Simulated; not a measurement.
Theory: DFT PBE, scalar-relativistic, plane waves, PAW. All cells share a 420 eV cutoff and Γ-centred k meshes spaced at most about 0.3 Å⁻¹ (2π included). No spin polarisation.

Each guess is relaxed in cell and atoms at zero pressure, on a coarse mesh first where it starts far from rest and then on a converged one. The steps can't lower the symmetry of the start, but it can rise. Energies are static (0 K, no zero-point motion).

Two unrelaxed guesses for Y₂AlN₃:

A.

```yaml
crystal:
  lattice:
    - [3.53836, 0.00000, 0.00000]
    - [-1.76918, 3.06431, 0.00000]
    - [0.00000, 0.00000, 8.66718]
  atoms:
    - { symbol: Y, position: [0.33333, 0.66667, 0.66667] }
    - { symbol: Y, position: [0.66667, 0.33333, 0.33333] }
    - { symbol: Al, position: [0.00000, 0.00000, 0.00000] }
    - { symbol: N, position: [0.66667, 0.33333, 0.83333] }
    - { symbol: N, position: [0.00000, 0.00000, 0.50000] }
    - { symbol: N, position: [0.33333, 0.66667, 0.16667] }
```

B.

```yaml
crystal:
  lattice:
    - [-1.76918, 1.76918, 7.50599]
    - [1.76918, -1.76918, 7.50599]
    - [1.76918, 1.76918, -7.50599]
  atoms:
    - { symbol: Y, position: [0.83333, 0.83333, 0.00000] }
    - { symbol: Y, position: [0.16667, 0.16667, 0.00000] }
    - { symbol: Al, position: [0.50000, 0.50000, 0.00000] }
    - { symbol: N, position: [0.00000, 0.00000, 0.00000] }
    - { symbol: N, position: [0.66667, 0.66667, 0.00000] }
    - { symbol: N, position: [0.33333, 0.33333, 0.00000] }
```

Question: Do they relax into the same structure? If not, which is lower?

Answer: No. A ends lower, by 79 meV/atom. A: P-3m1 at 15.7 Å³/atom → P-3m1 at 12.7 Å³/atom; B: I4/mmm at 15.7 Å³/atom → I4/mmm at 13.2 Å³/atom. Counting N atoms around Al and Y (those within 1.25 times the shortest such distance or 1.15 times the sum of covalent radii; a plus sign parts nearer from farther groups), the end of A has Y 6, Al 6 and the end of B has Y 1+4+1, Al 2+4. End of A. Conventional cell: a = 3.315 Å, c = 7.978 Å. Around Y lie 6 N at 2.38–2.40 Å and 3 Al at 3.18 Å; Al has 6 N at 2.22 Å and 6 Y at 3.18 Å; N on a site of symmetry 3m has 3 Al at 2.22 Å and 3 Y at 2.38 Å; 1 more site not described. End of B. Conventional cell: a = 3.389 Å, c = 13.766 Å. Y has 1 N at 2.18 Å, 4 N at 2.40 Å, 1 N at 2.63 Å and 4 Al at 3.24 Å; around Al lie 2 N at 2.08 Å, 4 N at 2.40 Å and 8 Y at 3.24 Å; N on a site of symmetry 4mm has 1 Al at 2.08 Å, 4 Y at 2.40 Å and 1 Y at 2.63 Å; 1 more site not described.

Cells without such a test can be saddle points. Shaken at random and relaxed again, the end of A came back. Neither end is the lowest form computed: that has Y and Al ordered on wurtzite sites, space group Cmc2_1 (No. 36), is reached from a Materials Project cell and lies 92 meV/atom below the better end. Some types were kept out of the candidates beforehand, so the set may lack a known form.
